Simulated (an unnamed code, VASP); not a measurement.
# One calculation of MgF2, two programs

INCAR

```
SYSTEM = MgF2
PREC = Accurate
ENCUT = 520
EDIFF = 1E-7
ISMEAR = -1
SIGMA = 0.05
LREAL = .False.
LASPH = .True.
NELM = 60
ALGO = Normal
ISIF = 2
LWAVE = .False.
LCHARG = .False.
GGA = PE
NBANDS = 15
```

KPOINTS

```
regular mesh
0
Gamma
  8 10 10
  0 0 0
```

POSCAR

```
MgF2
1.0
    3.3084957649      0.0000000000      0.0000000000
    0.0000000000      1.4431176749      3.5641912097
    0.0000000000     -1.4431176749      3.5641912097
Mg F
1 2
Direct
    0.5000000000      0.9871180000      0.9871180000
    0.5000000000      0.7001215000      0.7001215000
    0.0000000000      0.4377610000      0.4377610000
```

The input input.yaml:

```yaml
crystal:
  lattice:
    - [3.3084957649, 0.0, 0.0]
    - [0.0, 1.4431176749, 3.5641912097]
    - [0.0, -1.4431176749, 3.5641912097]
  atoms:
    - { symbol: Mg, position: [0.5, 0.987118, 0.987118] }
    - { symbol: F, position: [0.5, 0.7001215, 0.7001215] }
    - { symbol: F, position: [0.0, 0.437761, 0.437761] }
hamiltonian:
  xc: pbe
  pseudopotentials: { kind: paw }
kpoints:
  mp_grid: { grid: [8, 10, 10] }
scf:
  occupations: { method: fermi_dirac, width: 0.05 }
output:
  forces: true
  stress: true
  eigenvalues: true
  write_density: true
  write_potential: true
  elf: true
  volumetric_format: npy
```

Change from the starting cell: volume scaled by 1.06.

Alike in both runs: task single point; functional PBE; k mesh 8 × 10 × 10; occupations fermi-dirac, width 0.05 eV; no spin polarisation.

|  | VASP | unnamed code |
| --- | --- | --- |
| version | VASP 6.6.1 | unnamed code |
| potentials or method | VASP PAW PBE potentials, release 64 (Mg, F) | unnamed-code PAW |
| plane-wave cutoff (eV) | 520 | 420 |
| valence electrons in the cell | 16 | 24 |

|  | VASP | unnamed code | unnamed code less VASP |
| --- | --- | --- | --- |
| gap on the k mesh at the Fermi level (eV) | 5.18 | 5.23 | +0.050 |
| least direct gap on the mesh (eV) | 5.69 | 5.73 | +0.048 |
| pressure (GPa) | -5.8 | -5.0 | +0.80 |
| largest component of the traceless stress (GPa) | 0.89 | 0.88 | -0.006 |
| rms of the force components (eV/Å) | 0.040 | 0.038 | -0.0024 |

Atom by atom the forces differ by 0.005 eV/Å (rms over components). The two sets of potentials don't hold the same shells in valence.

Caveats: the pressure holds a Pulay correction of +0.7 GPa for the finite cutoff (unnamed code). A k mesh can miss the band edges.

Run times:

|  | VASP | unnamed code |
| --- | --- | --- |
| wall time | not given | 5 s |
| run on | 1 core | 2 threads |
| processor | Intel Xeon 6975P-C (Granite Rapids) | Arm Neoverse V1 |
| launch command | `mpirun -np 1 vasp_std > vasp.out` | `dft run input.yaml --threads 2 --pin off --max-ram 5120MiB --backend cpu --events-out ev --progress --plain --runs-dir out` |

Each time is that of a single run on a host shared with other jobs, which can slow it. A run may also have computed things that aren't shown. The unnamed code was a development build.
